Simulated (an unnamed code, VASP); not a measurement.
**TiSi in VASP and in the unnamed code**

Contents of INCAR:

```
SYSTEM = TiSi
  ALGO = Fast
  EDIFF = 1E-6
  ENCUT = 520
  GGA = PS
  ISIF = 2
  ISMEAR = -1
  LASPH = .TRUE.
  LCHARG = .FALSE.
  LDAU = .TRUE.
  LDAUJ = 0 0
  LDAUL = 2 -1
  LDAUPRINT = 1
  LDAUTYPE = 2
  LDAUU = 3 0
  LMAXMIX = 4
  LREAL = .FALSE.
  LWAVE = .FALSE.
  NELM = 100
  PREC = Accurate
  SIGMA = 0.05
```

The input KPOINTS:

```
k-points
0
G
  7 10 10
  0 0 0
```

POSCAR

```
TiSi
1.0
    3.7989490000      0.0000000000      0.0000000000
    0.0000000000      1.8066970000      2.1394810000
    0.0000000000     -1.8066970000      2.1394810000
Ti Si
1 1
Direct
    0.0000000000      0.0448360000      0.0448360000
    0.5000000000      0.5566640000      0.5566640000
```

Contents of input.yaml:

```yaml
crystal:
  lattice:
    - [3.798949, 0.0, 0.0]
    - [0.0, 1.806697, 2.139481]
    - [0.0, -1.806697, 2.139481]
  atoms:
    - { symbol: Ti, position: [0.0, 0.044836, 0.044836] }
    - { symbol: Si, position: [0.5, 0.556664, 0.556664] }
hamiltonian:
  xc: pbesol
  pseudopotentials: { kind: paw }
  hubbard: { sites: [{ species: Ti, l: d, u_eff: 3.0 }] }
kpoints:
  mp_grid: { grid: [7, 10, 10] }
scf:
  occupations: { method: fermi_dirac, width: 0.05 }
output:
  forces: true
  stress: true
  eigenvalues: true
```

The cell comes from a database or a generator and needn't be the stable form of this composition.

Alike in both runs: task single point; functional PBEsol; k mesh 7 × 10 × 10; occupations fermi-dirac, width 0.05 eV; no spin polarisation; Hubbard terms Ti d U = 3 eV.

|  | VASP | unnamed code |
| --- | --- | --- |
| version | VASP 6.6.1 | unnamed code |
| potentials or method | VASP PAW PBE potentials, release 64 (Ti_sv, Si) | unnamed-code PAW |
| plane-wave cutoff (eV) | 520 | 420 |
| valence electrons in the cell | 16 | 16 |

The unnamed code gave:

- gap on the k mesh at the Fermi level (eV): none
- pressure (GPa): 0.0
- largest component of the traceless stress (GPa): 1.30
- rms of the force components (eV/Å): 0.030

Q: Which values does VASP return?

A: gap on the k mesh at the Fermi level (eV): none; pressure (GPa): 0.7; largest component of the traceless stress (GPa): 1.09; rms of the force components (eV/Å): 0.031.

The programs project onto different local orbitals, so the same U acts differently. Atom by atom the forces differ by 0.001 eV/Å (rms over components). A gap of «none» marks a metal or a gap that the smearing closes.

Caveats: U without spin polarisation on a metal has little footing; the U is typed as a test and isn't derived for this compound; the PAW data sets were made with another functional, which shifts forces and pressure a little (VASP); the PAW data sets come from PBE, with cores solved anew for the run's functional, which leaves a small shift of forces and pressure (unnamed code).

Cost of the runs:

|  | VASP | unnamed code |
| --- | --- | --- |
| wall time | not given | 4.5 s |
| run on | 1 core | 2 threads |
| processor | Intel Xeon Platinum 8488C (Sapphire Rapids) | Arm Neoverse V1 |
| launch command | `mpirun -np 1 vasp_std > vasp.out` | `dft run input.yaml --threads 2 --pin off --max-ram 5632MiB --backend cpu --events-out ev --progress --plain --runs-dir out` |

Each run was timed once on a host shared with other jobs, which can slow it. A time includes anything else that the run computed. The unnamed code was a development build.
